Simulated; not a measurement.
# K₂OsCl₆, single run

Launch command:

```bash
dft run input.yaml --threads 1 --pin off --max-ram 2560MiB --backend cpu --events-out ev --progress --plain --runs-dir out
```

The input file (plane waves):

```yaml
crystal:
  lattice:
    - [0.0, 4.81958, 4.81958]
    - [4.81958, 0.0, 4.81958]
    - [4.81958, 4.81958, 0.0]
  atoms:
    - { symbol: K, position: [0.25, 0.25, 0.25] }
    - { symbol: K, position: [0.75, 0.75, 0.75] }
    - { symbol: Os, position: [0.0, 0.0, 0.0] }
    - { symbol: Cl, position: [0.757, 0.243, 0.243] }
    - { symbol: Cl, position: [0.243, 0.757, 0.243] }
    - { symbol: Cl, position: [0.243, 0.757, 0.757] }
    - { symbol: Cl, position: [0.757, 0.243, 0.757] }
    - { symbol: Cl, position: [0.243, 0.243, 0.757] }
    - { symbol: Cl, position: [0.757, 0.757, 0.243] }
  symmetry: { tolerance: 0.0003 }
kpoints:
  mp_grid: { grid: [3, 3, 3], shift: [0, 0, 0] }
magnetization:
  spin_polarized: false
scf:
  occupations: { method: fermi_dirac }
  max_iter: 2
hamiltonian:
  pseudopotentials: { kind: paw }
  xc: pbe
basis:
  ecutwfc: 420
output:
  forces: true
  stress: true
  eigenvalues: true
```

Origin of the cell: a database entry, scaled a little.

The smearing width isn't typed, so it takes its default of 0.1 eV.

Output (shortened):

```
Pseudopotentials: kind: paw
Pseudopotential: K, paw, valence charge 9, recommended cutoff 420 eV (normal), K.paw
Pseudopotential: Os, paw, valence charge 16, recommended cutoff 420 eV (normal), Os.paw
Pseudopotential: Cl, paw, valence charge 7, recommended cutoff 420 eV (normal), Cl.paw
Functional definition: PBE
  exchange = pbe_x(kappa = kappa, mu = beta*pi^2/3)
  correlation = pbe_c(beta = beta)
Crystal: 9 atoms, lattice volume = 223.902 Å³
Basis set: ecut = 420 eV, 4381 PW (Γ), exchange–correlation on 96×96×96 points (8 copies of the dense FFT grid, shifted against one another)
Bands: 47, of which v1, the nominal top of the filled ones, is band 38 counted from 1 (37 counted from 0)
Symmetry: 48 space group operations
Space group: Fm-3m (ITA 225), of the structure as read, at distance tolerance 1.8e-3 Å
[… 7 lines left out …]
Initial density: superposition of atomic densities (neutral atoms: chi_scale 0, normalization atom), corrected by the library's trained network
Functional: x = pbe(κ = 0.804, μ = 0.219515), c = pbe(β = 0.066725)
SCF iter   1: F=—  HF=-20947.404393 eV  Δρ=1.03e-3  dr2=2.83e-3
SCF iter   2: F=—  HF=-20947.404450 eV  Δρ=5.01e-4  dr2=1.19e-3
Error: did not converge after 2 iterations: dr2 = 1.19e-3 (threshold 1.00e-7), under the density mixer `msr1`, which `scf.mixing.algorithm: auto` chose by the deck's other keys (type `scf.mixing.algorithm: msr1` to keep it); […]
```

Question: What is wrong with this input?

Answer: It holds too few SCF iterations: `scf.max_iter` typed as 2. No converged result was reached.

Time: 2.6 s on 1 thread of Arm Neoverse V1, on a shared host, peak memory 0.41 GiB, from the program's own first density.
